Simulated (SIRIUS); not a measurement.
## TePd under changes of volume

One of the cells (21.171 Å³/atom); the others are scaled copies at fixed shape and fractional positions:

```
CELL_PARAMETERS angstrom
4.15210 0.00000 0.00000
-2.07605 3.59582 0.00000
0.00000 0.00000 5.67190
ATOMIC_POSITIONS crystal
Te 0.66667 0.33333 0.75000
Te 0.33333 0.66667 0.25000
Pd 0.00000 0.00000 0.50000
Pd 0.00000 0.00000 0.00000
```

| Item | Value |
| --- | --- |
| Program | SIRIUS 7.12.0 |
| Functional | PBEsol |
| Potentials or basis | PseudoDojo 0.4.1 PBEsol standard (scalar relativistic) |
| Cutoff | 1127 eV |
| Density cutoff | 4507 eV |
| k mesh | 7 × 7 × 5 |
| Occupations | fermi-dirac, width 0.05 eV |
| Spin | no spin polarisation |

```csv
volume (Å³/atom),energy over the lowest point (meV/atom),pressure (GPa)
19.900,28.60,8.0
20.324,?,?
20.747,2.36,2.1
21.171,0.00,-0.3
21.594,3.72,-2.5
22.018,12.82,-4.4
22.441,26.66,-6.1
```

Question: What does the run at 20.324 Å³/atom give?

Answer: Energy over the lowest point 11.59 meV/atom; pressure 4.9 GPa.

Worked out: A Birch-Murnaghan fit of order 3 (a polynomial in V^(-2/3)) to the other rows has its minimum at 21.12 Å³/atom with B0 = V·E''(V) = 116 GPa and B' = 5.1 at fixed shape and positions, which overstates the stiffness. It gives 11.58 meV/atom at 20.324 Å³/atom, against the run's 11.59, and -dE/dV = 4.9 GPa, against 4.9.

Energies are extrapolated to zero smearing.

Caveats: this set's palladium file may shift the pressure by some GPa.

Run times: 7 timed runs behind this (PBEsol single point; inputs of 4 atoms) took 54 to 75 s of wall time each (median 60 s), on 4 threads of AMD EPYC 7R43 (Zen 3). The hosts were shared, so the times are rough.
